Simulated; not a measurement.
# SrCoO3 (Pm-3m): one cell, many starting occupations (series 2)

Task: map the metastable states of SrCoO3 (Pm-3m) by varying the start. Cell and atoms stay fixed.

Method: DFT PBE+U (U_eff = 6 eV on Co d), plane waves, PAW.

### Step 1. The system as given

The structure is cubic, space group Pm-3m (No. 221). Conventional cell: a = 3.829 Å, b = 3.829 Å, c = 3.829 Å, α = 90.00°, β = 90.00°, γ = 90.00°. Sr (site symmetry m-3m) has 12 O at 2.71 Å as nearest neighbours. Co (site symmetry m-3m) has 6 O at 1.91 Å as nearest neighbours. O (site symmetry 4/mmm) is surrounded by 2 Co at 1.91 Å and 4 Sr at 2.71 Å.

Coordinates:

```
CELL_PARAMETERS angstrom
3.82890 0.00000 0.00000
0.00000 3.82890 0.00000
0.00000 0.00000 3.82890
ATOMIC_POSITIONS crystal
Sr 0.00000 0.00000 0.00000
Co 0.50000 0.50000 0.50000
O 0.50000 0.50000 0.00000
O 0.00000 0.50000 0.50000
O 0.50000 0.00000 0.50000
```

Magnetic order typed: ferromagnetic.

The runs: random orbitals: single harmonics, second filling; random orbitals: fully mixed, first filling; random orbitals: fully mixed, one electron fewer; random orbitals: drawn by pairs, second filling.

An earlier series on this cell reached its lowest free state from «from atoms, default search», perhaps among other starts.

### Step 2. Random orbitals: single harmonics, second filling

File input.yaml:

```yaml
crystal:
  lattice:
    - [3.82890015, 0.0, 0.0]
    - [0.0, 3.82890015, 0.0]
    - [0.0, 0.0, 3.82890015]
  atoms:
    - { symbol: Sr, position: [0.0, 0.0, 0.0] }
    - { symbol: Co, position: [0.5, 0.5, 0.5], spin: 3.0 }
    - { symbol: O, position: [0.5, 0.5, 0.0] }
    - { symbol: O, position: [0.0, 0.5, 0.5] }
    - { symbol: O, position: [0.5, 0.0, 0.5] }
basis:
  ecutwfc: 420
  ecutrho_ratio: 4
kpoints:
  mp_grid: { grid: [5, 5, 5] }
hamiltonian:
  xc: pbe
  hubbard:
    sites:
      - { site: 1, l: d, u_eff: 6.0, starting_ns: [{ spin: up, occupation_matrix: s1up }, { spin: down, occupation_matrix: s1down }] }
    occupation_matrices:
      s1up:
        matrix:
          - [0.02, 0.0, 0.0, 0.0, 0.0]
          - [0.0, 0.97, 0.0, 0.0, 0.0]
          - [0.0, 0.0, 0.97, 0.0, 0.0]
          - [0.0, 0.0, 0.0, 0.97, 0.0]
          - [0.0, 0.0, 0.0, 0.0, 0.97]
      s1down:
        matrix:
          - [0.02, 0.0, 0.0, 0.0, 0.0]
          - [0.0, 0.97, 0.0, 0.0, 0.0]
          - [0.0, 0.0, 0.02, 0.0, 0.0]
          - [0.0, 0.0, 0.0, 0.02, 0.0]
          - [0.0, 0.0, 0.0, 0.0, 0.02]
    ns_hold: until_converged
scf:
  occupations: { method: gaussian, width: 0.05 }
  lower_state_search: "off"
  max_iter: 150
output:
  forces: true
  stress: true
  eigenvalues: true
  populations: true
  hubbard: { sites: [{ site: 1, l: d }] }
magnetization:
  spin_polarized: true
```

The typed matrices put 0.97 on the chosen orbitals and 0.02 on the others, and are held until the SCF converges, then released.

The run is started by

```sh
$ dft run input.yaml --threads 4 --pin off --max-ram 6144MiB --backend cpu --events-out ev --progress --plain --runs-dir out
```

The log of the run:

```text
Warning: crystal.symmetry: narrowed to the stabiliser of the occupation matrices — unitary ops 48 → 8; lowered by the specified shell (site 1, l: d); largest admitted image defect 4.4e-16, smallest excluded 7.1e-1 — at a splitting's scale: the group the occupation matrices' own texture admits
Warning: RAYON_NUM_THREADS=4 ignored (pool sized by the plan → 4); use --threads N
Sr: projections on atomic orbitals take those of the free atom [Ar 3d10] 4s2 4p6 5s2, of charge +0.00 (hamiltonian.pseudopotentials.projection_atoms); the dataset's partial waves leave at most 2.8e-6 of an orbital's norm unspanned inside its sphere
Co: projections on atomic orbitals take those of the free atom [Ne] 3s2 3p6 3d7 4s2, of charge +0.00 (hamiltonian.pseudopotentials.projection_atoms); the dataset's partial waves leave at most 1.4e-6 of an orbital's norm unspanned inside its sphere
O: projections on atomic orbitals take those of the free atom [He] 2s2 2p4, of charge +0.00 (hamiltonian.pseudopotentials.projection_atoms); the dataset's partial waves leave at most 1.9e-8 of an orbital's norm unspanned inside its sphere
Engine: dft, x86_64-unknown-linux-gnu
Pseudopotentials: kind: paw
Pseudopotential: Sr, paw, valence charge 10, recommended cutoff 420 eV (normal), Sr.paw
Pseudopotential: Co, paw, valence charge 17, recommended cutoff 420 eV (normal), Co.paw
Pseudopotential: O, paw, valence charge 6, recommended cutoff 420 eV (normal), O.paw
Functional definition: PBE
  parameter kappa = 0.804
  parameter beta = 0.06672455060314922
  exchange = pbe_x(kappa = kappa, mu = beta*pi^2/3)
  correlation = pbe_c(beta = beta)
Crystal: 5 atoms, lattice volume = 56.134 Å³
Basis set: ecut = 420 eV, 1045 PW (Γ), exchange–correlation on 54×54×54 points (8 copies of the dense FFT grid, shifted against one another)
Bands: 29, of which v1, the nominal top of the filled ones, is band 23 counted from 1 (22 counted from 0)
Symmetry: 8 space group operations
k-points: 27 of 125
Non-local potential: Sr, projectors of the file, l = 0: 3, l = 1: 2, l = 2: 2
Non-local potential: Co, projectors of the file, l = 0: 3, l = 1: 2, l = 2: 3, l = 3: 1
Non-local potential: O, projectors of the file, l = 0: 2, l = 1: 2, l = 2: 1
PAW form: soft (Blöchl's): semilocal exchange-correlation on the pseudo side does not see the compensation charge
PAW one-centre angular grid: Sr, 110 points (default); XC on 64 Gauss nodes
PAW one-centre angular grid: Co, 590 points (default); XC on 64 Gauss nodes
PAW one-centre angular grid: O, 110 points (default); XC on 64 Gauss nodes
Initial density: superposition of atomic densities (chi_scale 0.1, normalization cell, long waves kept (reshape's long-wave potential 0.00 eV rms))
Starting moments: Σ|m| = 3 μB on 1 of 5 sites
Initial wavefunctions: pseudopotential atomic-orbital guess
Functional: x = pbe(κ = 0.804, μ = 0.2195149727645171), c = pbe(β = 0.06672455060314922)
SCF iter   1: F=—  HF=-10367.798392 eV  |F-HF|=—  |Δ(HF+E_count)|=         —  Δρ=7.99e-2 (↑4.11e-2 ↓7.99e-2)  dr2=4.59e0  dr2_m=7.74e-1  M=3.000 μB ∫|m|=3.140 μB  β_m=1.00  ethr=3.10e-3  ⟨swp⟩=7.5  Hψ=7719  notcnv=0
preconditioner: auto → Resta (q_TF=auto, 2.630 Å⁻¹)  ε∞=5.9  [insulator: Δε(μ)=0.238 eV  Ē_g=13.293 eV  σ=0.050 eV  W_gap=0.51  n_scr=18 (ndim 8)  ℏωp=29.3 eV  f_vac=0.000  D(μ)=0.76/eV (n_scr^D=0)  ε∞_Penn≈5.9]
spin=Collinear: Resta preconditioning applied to the charge; magnetization (m = ρ↑ − ρ↓) channel mixes plain (no charge-response kernel on spin).
SCF iter   2: F=—  HF=-10367.378211 eV  |F-HF|=—  |Δ(HF+E_count)|=   4.20e-1  Δρ=2.96e-2 (↑2.96e-2 ↓2.85e-2)  dr2=1.47e0  dr2_m=1.38e-2  M=2.992 μB ∫|m|=3.160 μB  β_m=0.30  ethr=3.10e-3  ⟨swp⟩=2.1  Hψ=2842  notcnv=0  defer=126
SCF iter   3: F=—  HF=-10367.252339 eV  |F-HF|=—  |Δ(HF+E_count)|=   1.26e-1  Δρ=1.91e-2 (↑1.91e-2 ↓1.80e-2)  dr2=7.99e-1  dr2_m=4.83e-3  M=3.001 μB ∫|m|=3.182 μB  β_m=0.30  ethr=3.10e-3  ⟨swp⟩=2.5  Hψ=2274  notcnv=0  defer=113
SCF iter   4: F=—  HF=-10367.162478 eV  |F-HF|=—  |Δ(HF+E_count)|=   8.99e-2  Δρ=1.92e-2 (↑8.81e-3 ↓1.92e-2)  dr2=1.52e-1  dr2_m=5.05e-2  M=3.007 μB ∫|m|=3.161 μB  β_m=0.30  ethr=1.77e-3  ⟨swp⟩=2.7  Hψ=2731  notcnv=0  defer=113
SCF iter   5: F=—  HF=-10367.215434 eV  |F-HF|=—  |Δ(HF+E_count)|=   5.30e-2  Δρ=1.06e-2 (↑1.06e-2 ↓1.03e-2)  dr2=1.90e-1  dr2_m=4.03e-3  M=3.044 μB ∫|m|=3.207 μB  β_m=1.00  ethr=3.38e-4  ⟨swp⟩=2.1  Hψ=3344  notcnv=0  defer=112
SCF iter   6: F=—  HF=-10367.218360 eV  |F-HF|=—  |Δ(HF+E_count)|=   2.93e-3  Δρ=9.19e-3 (↑3.46e-3 ↓9.19e-3)  dr2=2.29e-2  dr2_m=1.67e-2  M=3.060 μB ∫|m|=3.206 μB  β_m=0.30  ethr=3.38e-4  ⟨swp⟩=2.1  Hψ=2204  notcnv=0  defer=112
SCF iter   7: F=—  HF=-10367.230392 eV  |F-HF|=—  |Δ(HF+E_count)|=   1.20e-2  Δρ=4.99e-3 (↑2.89e-3 ↓4.99e-3)  dr2=4.74e-3  dr2_m=7.34e-3  M=3.066 μB ∫|m|=3.208 μB  β_m=1.00  ethr=5.08e-5  ⟨swp⟩=1.9  Hψ=2136  notcnv=0  defer=112
SCF iter   8: F=—  HF=-10367.240569 eV  |F-HF|=—  |Δ(HF+E_count)|=   1.02e-2  Δρ=3.51e-3 (↑1.82e-3 ↓3.51e-3)  dr2=1.12e-2  dr2_m=1.15e-3  M=3.094 μB ∫|m|=3.229 μB  β_m=0.30  ethr=1.05e-5  ⟨swp⟩=2.0  Hψ=2602  notcnv=0  defer=112
SCF iter   9: F=—  HF=-10367.241483 eV  |F-HF|=—  |Δ(HF+E_count)|=   9.14e-4  Δρ=1.54e-3 (↑1.09e-3 ↓1.54e-3)  dr2=1.95e-3  dr2_m=4.55e-4  M=3.093 μB ∫|m|=3.229 μB  β_m=1.00  ethr=1.05e-5  ⟨swp⟩=1.0  Hψ=1456  notcnv=0  defer=112
SCF iter  10: F=—  HF=-10367.242169 eV  |F-HF|=—  |Δ(HF+E_count)|=   6.86e-4  Δρ=8.11e-4 (↑4.10e-4 ↓8.11e-4)  dr2=2.43e-4  dr2_m=1.23e-4  M=3.094 μB ∫|m|=3.231 μB  β_m=1.00  ethr=4.32e-6  ⟨swp⟩=1.9  Hψ=2029  notcnv=0  defer=112
[... 3 lines left out ...]
spin-set hold released at iteration 12 (site moments contracting): the magnetisation degrees of freedom join the quasi-Newton model from the next iteration; the mixer history was flushed
[... 29 lines left out ...]
SCF iter  41: F=—  HF=-10369.928219 eV  |F-HF|=—  |Δ(HF+E_count)|=   4.49e-5  Δρ=5.68e-4 (↑2.35e-4 ↓5.68e-4)  dr2=6.66e-5  dr2_m=7.36e-5  M=3.209 μB ∫|m|=3.377 μB  β_m=0.70  ethr=1.23e-10  ⟨swp⟩=4.1  Hψ=4590  notcnv=0  defer=106
SCF iter  42: F=—  HF=-10369.928368 eV  |F-HF|=—  |Δ(HF+E_count)|=   1.50e-4  Δρ=4.25e-4 (↑2.36e-4 ↓4.25e-4)  dr2=2.62e-5  dr2_m=5.05e-5  M=3.220 μB ∫|m|=3.381 μB  β_m=0.36  ethr=1.23e-10  ⟨swp⟩=4.8  Hψ=4856  notcnv=0  defer=106
SCF iter  43: F=—  HF=-10369.928422 eV  |F-HF|=—  |Δ(HF+E_count)|=   5.39e-5  Δρ=2.32e-4 (↑1.85e-4 ↓2.32e-4)  dr2=1.06e-5  dr2_m=1.73e-5  M=3.231 μB ∫|m|=3.385 μB  β_m=0.18  ethr=1.23e-10  ⟨swp⟩=4.8  Hψ=4748  notcnv=0  defer=106
SCF iter  44: F=—  HF=-10369.928452 eV  |F-HF|=—  |Δ(HF+E_count)|=   2.93e-5  Δρ=1.95e-4 (↑1.95e-4 ↓1.38e-4)  dr2=1.29e-5  dr2_m=6.91e-6  M=3.240 μB ∫|m|=3.388 μB  β_m=0.67  ethr=1.23e-10  ⟨swp⟩=4.8  Hψ=4655  notcnv=0  defer=106
SCF iter  45: F=—  HF=-10369.928406 eV  |F-HF|=—  |Δ(HF+E_count)|=   4.58e-5  Δρ=4.33e-4 (↑2.21e-4 ↓4.33e-4)  dr2=5.45e-5  dr2_m=4.12e-5  M=3.251 μB ∫|m|=3.392 μB  β_m=0.83  ethr=1.23e-10  ⟨swp⟩=5.0  Hψ=5015  notcnv=0  defer=106  recentre
SCF iter  46: F=—  HF=-10369.928428 eV  |F-HF|=—  |Δ(HF+E_count)|=   2.24e-5  Δρ=2.01e-4 (↑2.01e-4 ↓1.96e-4)  dr2=1.28e-5  dr2_m=1.50e-5  M=3.230 μB ∫|m|=3.384 μB  β_m=0.59  ethr=1.23e-10  ⟨swp⟩=5.1  Hψ=5308  notcnv=0  defer=106
SCF iter  47: F=—  HF=-10369.928463 eV  |F-HF|=—  |Δ(HF+E_count)|=   3.50e-5  Δρ=3.35e-5 (↑3.35e-5 ↓2.22e-5)  dr2=6.51e-7  dr2_m=1.28e-7  M=3.239 μB ∫|m|=3.387 μB  β_m=0.55  ethr=1.23e-10  ⟨swp⟩=4.8  Hψ=4644  notcnv=0  defer=106
SCF iter  48: F=—  HF=-10369.928463 eV  |F-HF|=—  |Δ(HF+E_count)|=   8.00e-9  Δρ=1.91e-5 (↑1.91e-5 ↓1.62e-5)  dr2=1.84e-7  dr2_m=6.60e-8  M=3.239 μB ∫|m|=3.387 μB  β_m=0.78  ethr=1.23e-10  ⟨swp⟩=2.7  Hψ=2773  notcnv=0  defer=106
SCF iter  49: F=—  HF=-10369.928463 eV  |F-HF|=—  |Δ(HF+E_count)|=   3.90e-9  Δρ=2.10e-5 (↑7.36e-6 ↓2.10e-5)  dr2=2.17e-7  dr2_m=6.06e-8  M=3.240 μB ∫|m|=3.387 μB  β_m=0.80  ethr=1.23e-10  ⟨swp⟩=3.0  Hψ=2852  notcnv=0  defer=106
SCF iter  50: F=-10369.928463 eV  HF=-10369.928463 eV  |F-HF|=8.92e-9  |Δ(HF+E_count)|=   7.31e-8  Δρ=5.25e-6 (↑5.25e-6 ↓5.08e-6)  dr2=2.25e-8  dr2_m=6.10e-9  M=3.240 μB ∫|m|=3.387 μB  ethr=1.23e-10  ⟨swp⟩=7.9  Hψ=6993  notcnv=0
the search or the solves at the SCF's close seem to have found levels that the self-consistency loop had missed (the run counts 1). By its estimate they hold under 1e-12 electrons; where the run keeps them, the occupations were computed again with them
WARN: hamiltonian.hubbard: on 1 of 2 specified blocks the occupation matrix of this SCF's result fails the test of the specified filling. At site 1 ↑ (sites count from 0 in the list of atoms of the cell that this SCF solves) the least filled combination of the orbitals specified full has occupation 0.926, and the fullest combination of the orbitals specified empty has occupation 0.912; the filling counts as kept where the first is at least 0.75 and exceeds the second by more than 0.25. The state of this SCF's result may not hold the specified filling, though these bounds can also misjudge a state that does. This warning does not say which state is lower in energy, or whether the specified filling is a self-consistent state at all; see hamiltonian.hubbard.sites[].starting_ns, Limitations, and scf.initial_density.shell_occupations in the input reference
SCF 1 converged in 50 iterations: F = -10369.928463 eV  dr2 = 2.25e-8
SCF converged after 50 iterations
Magnetization: 3.2396 μB (24.1198 up, 20.8802 down)
Absolute magnetization: 3.3972 μB (∫|ρ↑−ρ↓|, with the PAW one-centre terms)
Spin contamination: 0.2013 ħ² per cell (⟨S²⟩ above its minimum at these occupations)
Per-site moments (μB) at R_I (Å): [(0.00434233578409162, 1.1168195199773654), (2.6891799257851683, 0.7897106559375), (0.052917806022059956, 0.7897106559375), (0.05293593450040012, 0.7897106559375), (0.18701347222716877, 0.7897106559375)]
Free energy (F): -10369.928463 eV
Harris-Foulkes:  -10369.928463 eV  (|F-HF|=8.92e-9)
Internal energy: -10369.925387 eV  (E = F + TS)
E sigma→0 (E₀):  -10369.926925 eV
Entropy (-TS):   -0.003076 eV (-0.615 meV/atom)
Fermi energy:    10.295204 eV
--- Per-component energies (eV) ---
  E_band       = -426.410406
  E_kinetic    = 1216.233230
  E_local      = -5343.420809  (includes V_loc(G=0)·N_el)
  E_nonlocal   = 793.668286
  E_hartree    = 2094.351080
  E_xc         = -553.963963
  E_vxc        = -650.094862  (∫ρ·V_xc dr)
  E_hubbard    = 2.741763  (on-site DFT+U / exact-exchange correction)
  E_vhub       = -15.205897  (the Hubbard potential's part of the band-sum identity)
  E_paw        = -4673.902261  (= ΣΔE_a)
  E_vpaw       = -616.291493  (= ΣTr[D̂ρ^β])
  E_aug_tail   = 0.007340  (compensation charges beyond the density's cutoff)
  E_ewald      = -3905.640052
  E_smearing   = -0.003076  (= −TS)
  E_closure    = 0.000000  (closes the sum)
  Σ components = -10369.928463   (vs F -10369.928463, Δ=0.00e0)
--- Specified on-site occupations, and those of the state reported ---
  electrons in the specified blocks: 4.9500 specified, 6.8965 found
  site 1 (l=d) ↑: largest change of an orbital's occupation 0.8926; electrons 3.9000 specified, 4.8332 found; spectral distance 0.8875
  site 1 (l=d) ↓: largest change of an orbital's occupation 0.3694; electrons 1.0500 specified, 2.0632 found; spectral distance 0.5164
--- Forces (eV/Å), atoms counted from 1 ---
  atom   1  Sr     0.00000000     0.00000000     0.00000000
  atom   2  Co     0.00000000     0.00000000     0.00000000
  atom   3  O      0.00000000     0.00000000     0.00000000
  atom   4  O      0.00000000     0.00000000     0.00000000
  atom   5  O     -0.00000000     0.00000000     0.00000000
  max |Σ_I F_I| component: 1.58e-30 eV/Å
--- Stress (GPa, compression-positive) ---
       10.824050       0.000000       0.000000
        0.000000       4.554100       0.000000
        0.000000       0.000000      10.824165
  P = ⅓ Tr σ = 8.7341 GPa (87.341 kbar)
--- Band table (eV; the first three rows and the last of 54) ---
  k-point 0 ↑: bands = ["-88.5513", "-52.6464", "-51.2319", "-51.2319", "-21.9430", "-7.9548", "-6.7576", "-6.4844", "-3.9773", "-3.9773", "-3.9374", "2.4294", "2.4294", "3.9244", "4.3427", "5.0373", "5.9499", "6.2610", "6.2611", "8.9787", "8.9787", "9.0314", "9.6400", "9.8282", "9.8282", "16.0449", "16.1317", "17.0053", "18.7013"]
  k-point 1 ↑: bands = ["-88.5514", "-52.6464", "-51.2322", "-51.2319", "-21.9317", "-7.9694", "-6.7220", "-6.5280", "-3.9541", "-3.9155", "-3.7737", "2.3570", "2.4339", "3.4902", "3.8103", "4.5733", "5.9856", "6.2826", "7.2146", "8.6897", "8.9805", "8.9896", "9.5472", "9.5643", "9.7646", "16.7029", "16.8096", "17.9080", "18.7910"]
  k-point 2 ↑: bands = ["-88.5516", "-52.6463", "-51.2326", "-51.2318", "-21.9133", "-8.0560", "-6.6493", "-6.4736", "-3.9161", "-3.8797", "-3.4951", "2.2490", "2.2764", "2.4412", "3.6477", "4.5380", "6.0047", "6.2572", "7.5902", "8.3160", "9.0508", "9.0941", "9.3268", "9.4614", "9.6160", "17.8405", "18.0849", "18.9427", "20.0073"]
  k-point 26 ↓: bands = ["-85.0064", "-48.6025", "-48.0791", "-48.0791", "-21.8623", "-6.6886", "-6.4050", "-6.3152", "-4.1756", "-4.1674", "-3.9950", "3.9548", "4.5814", "5.4407", "6.2000", "6.7302", "6.8769", "9.3593", "10.1652", "10.2023", "10.3688", "12.1391", "12.1549", "13.8852", "15.0351", "18.0876", "18.1951", "18.2241", "20.3744"]
Occupation matrices written to <dir>
--- Löwdin populations: 5 sites ---
  site symbol       q [e]    m [muB]
     0     Sr      8.2988     0.0061
     1     Co     15.4534     2.7485
     2      O      6.9605     0.0967
     3      O      6.9605     0.0967
     4      O      6.9496     0.2684
  spilling = 0.008383 (of n_electrons = 45.000000)
--- Occupation matrices: 1 shell (run DFT+U table (all-electron-ortho-atomic); ε = 6.56e-3) ---
  Co1 d_3D: site group Oh (m-3m)
  Co1 d_3D up     Tr n = 4.8332  λ = 0.905 0.934 0.998 0.998 0.998  [z2 0.75 (Eg 1.00) Eg(1.00) | x2-y2 0.75 (Eg 1.00) Eg(1.00) | 3× xz 0.33 (T2g 1.00) T2g(1.00)]
  Co1 d_3D dn     Tr n = 2.0632  λ = 0.203 0.203 0.270 0.389 0.998  [2× yz 0.50 (T2g 1.00) T2g(1.00) | z2 0.75 (Eg 1.00) Eg(1.00) | x2-y2 0.75 (Eg 1.00) Eg(1.00) | xz 1.00 (T2g 1.00) T2g(1.00)]
  specified occupation → Co1 d_3D up: matrix, ‖Δ‖_F = 0.8950, Tr Δ = -0.9332, displaced = 0.5103, d_λ = 0.8875; orbital distance = 0.7071
  specified occupation → Co1 d_3D dn: matrix, ‖Δ‖_F = 0.5164, Tr Δ = -1.0132, displaced = 0.5066, d_λ = 0.5164; orbital distance = 0.0000
  Tr n, λ and their labels are of the run-group-symmetrised matrices; stabiliser: 16 of 96 elements of G0×{1,Θ} (closed), max defect 6.8e-5 at τ = 1.4e-3
```

Wall time 4.5 s (4 threads of Intel Xeon 6975P-C (Granite Rapids), shared host); peak memory 0.5 GiB.

It ends with no gap, pressure 8.7 GPa, moments in spheres Co 2.69; O 0.05, 0.19 μB, largest force component 0.00 eV/Å, 8 symmetry operations imposed. The program reports that the typed filling wasn't kept.

The shells' filling, with natural orbitals sorted by occupation:

| shell | channel | electrons | over 0.8 | 0.2 to 0.8 | under 0.2 |
| --- | --- | --- | --- | --- | --- |
| Co 3d (atom 2) | up | 4.83 | 5 | 0 | 0 |
| Co 3d (atom 2) | down | 2.06 | 1 | 4 | 0 |

### Step 3. Random orbitals: fully mixed, first filling

input.yaml, as its differences from that of step 2:

```diff
@@ -7,3 +7,3 @@
     - { symbol: Sr, position: [0.0, 0.0, 0.0] }
-    - { symbol: Co, position: [0.5, 0.5, 0.5], spin: 3.0 }
+    - { symbol: Co, position: [0.5, 0.5, 0.5], spin: 5.0 }
     - { symbol: O, position: [0.5, 0.5, 0.0] }
@@ -24,3 +24,3 @@
         matrix:
-          - [0.02, 0.0, 0.0, 0.0, 0.0]
+          - [0.97, 0.0, 0.0, 0.0, 0.0]
           - [0.0, 0.97, 0.0, 0.0, 0.0]
@@ -32,3 +32,3 @@
           - [0.02, 0.0, 0.0, 0.0, 0.0]
-          - [0.0, 0.97, 0.0, 0.0, 0.0]
+          - [0.0, 0.02, 0.0, 0.0, 0.0]
           - [0.0, 0.0, 0.02, 0.0, 0.0]
@@ -36,3 +36,3 @@
           - [0.0, 0.0, 0.0, 0.0, 0.02]
-    ns_hold: until_converged
+    ns_hold: { iters: 12 }
 scf:
```

At this filling each channel is wholly full or empty, so no choice of orbitals remains. The typed matrices put 0.97 on the chosen orbitals and 0.02 on the others, and are held for 12 cycles.

The run is started by

```sh
$ dft run input.yaml --threads 4 --pin off --max-ram 6144MiB --backend cpu --events-out ev --progress --plain --runs-dir out
```

The log of the run (excerpt; [...] marks lines left out):

```text
Warning: RAYON_NUM_THREADS=4 ignored (pool sized by the plan → 4); use --threads N
Sr: projections on atomic orbitals take those of the free atom [Ar 3d10] 4s2 4p6 5s2, of charge +0.00 (hamiltonian.pseudopotentials.projection_atoms); the dataset's partial waves leave at most 2.8e-6 of an orbital's norm unspanned inside its sphere
Co: projections on atomic orbitals take those of the free atom [Ne] 3s2 3p6 3d7 4s2, of charge +0.00 (hamiltonian.pseudopotentials.projection_atoms); the dataset's partial waves leave at most 1.4e-6 of an orbital's norm unspanned inside its sphere
O: projections on atomic orbitals take those of the free atom [He] 2s2 2p4, of charge +0.00 (hamiltonian.pseudopotentials.projection_atoms); the dataset's partial waves leave at most 1.9e-8 of an orbital's norm unspanned inside its sphere
[...]
[... 1 set-up line as earlier in the session ...]
[...]
--- Löwdin populations: 5 sites ---
  site symbol       q [e]    m [muB]
     0     Sr      8.2886     0.0120
     1     Co     15.7082     2.2376
     2      O      6.8847     0.1520
     3      O      6.8847     0.1520
     4      O      6.8847     0.1520
  spilling = 0.007754 (of n_electrons = 45.000000)
--- Occupation matrices: 1 shell (run DFT+U table (all-electron-ortho-atomic); ε = 4.58e-3) ---
  Co1 d_3D: site group Oh (m-3m)
  Co1 d_3D up     Tr n = 4.7094  λ = 0.857 0.857 0.998 0.998 0.998  [2× z2 0.50 (Eg 1.00) Eg(1.00) | 3× xz 0.33 (T2g 1.00) T2g(1.00)]
  Co1 d_3D dn     Tr n = 2.4490  λ = 0.233 0.233 0.661 0.661 0.661  [2× z2 0.50 (Eg 1.00) Eg(1.00) | 3× xz 0.33 (T2g 1.00) T2g(1.00)]
  specified occupation → Co1 d_3D up: matrix, ‖Δ‖_F = 0.1667, Tr Δ = +0.1406, displaced = 0.1551, d_λ = 0.1667; orbital distance = 0.0000
  specified occupation → Co1 d_3D dn: matrix, ‖Δ‖_F = 1.1502, Tr Δ = -2.3490, displaced = 1.1745, d_λ = 1.1502; orbital distance = 0.0000
  Tr n, λ and their labels are of the run-group-symmetrised matrices; stabiliser: 48 of 96 elements of G0×{1,Θ} (closed), max defect 2.8e-15 at τ = 9.7e-4
```

Caution: the run may have ended on a state that is not the lowest.

Run time: 1.8 s. Hardware: 4 threads of Intel Xeon 6975P-C (Granite Rapids), shared host; peak memory 0.43 GiB.

It ends with no gap, pressure 5.1 GPa, moments in spheres Co 2.24; O 0.09 μB, largest force component 0.00 eV/Å, 48 symmetry operations imposed. The program reports that the typed filling wasn't kept. It flags that the state may be a saddle point.

The shells' filling, with natural orbitals sorted by occupation:

| shell | channel | electrons | over 0.8 | 0.2 to 0.8 | under 0.2 |
| --- | --- | --- | --- | --- | --- |
| Co 3d (atom 2) | up | 4.71 | 5 | 0 | 0 |
| Co 3d (atom 2) | down | 2.45 | 0 | 5 | 0 |

(Part 1 of 2 ends here.)
